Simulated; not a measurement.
**BeNi under strain**

The calculation used an electronic-structure code, DFT PBEsol, scalar-relativistic, plane waves, PAW. (420 eV cutoff, 16×16×16 k-mesh, Gaussian smearing of 0.10 eV, no spin polarisation)

The relaxed crystal:

```xyz
2
Lattice="2.5832 0.0000 0.0000 0.0000 2.5832 0.0000 0.0000 0.0000 2.5832" Properties=species:S:1:pos:R:3 pbc="T T T"
Be    0.0000    0.0000    0.0000
Ni    1.2916    1.2916    1.2916
```

Deformation: uniaxial strain along a, with the lengths of b and c and the atoms relaxed and the angles held, all within the symmetry that the strain leaves. Energies are extrapolated to zero smearing.

| strain (%) | ΔE (meV/atom) | a (Å) | b (Å) | c (Å) |
| --- | --- | --- | --- | --- |
| -6.0 | 20.9 | 2.428 | 2.637 | 2.637 |
| -4.0 | 7.3 | 2.480 | 2.621 | 2.621 |
| -2.0 | 1.1 | 2.532 | 2.604 | 2.604 |
| +0.0 | 0.0 | 2.583 | 2.583 | 2.583 |
| +2.0 | 0.4 | 2.635 | 2.560 | 2.560 |
| +4.0 | 1.2 | 2.687 | 2.539 | 2.539 |
| +6.0 | 4.2 | 2.738 | 2.522 | 2.522 |

Question: Does one stiffness describe the whole range?

Answer: No: the innermost pair of points gives (1/V) d²E/dε² = 71 GPa and a cubic fit over all points 134 GPa, so terms beyond the third order count over this range. The innermost energies differ by about a meV/atom, within the error of mesh and smearing, so the first value is uncertain.

Question: How does the free axis b answer a small strain?

Answer: Between the innermost points its strain is -0.43 times the applied one.

Wall time of the runs with 2 atoms in the input, where recorded: PBEsol single point, 2 s; PBEsol cell relaxation (6 runs), 22 to 34 s each. They ran on one thread (processor not recorded). Each time covers all that its run computed. The program was a development build.
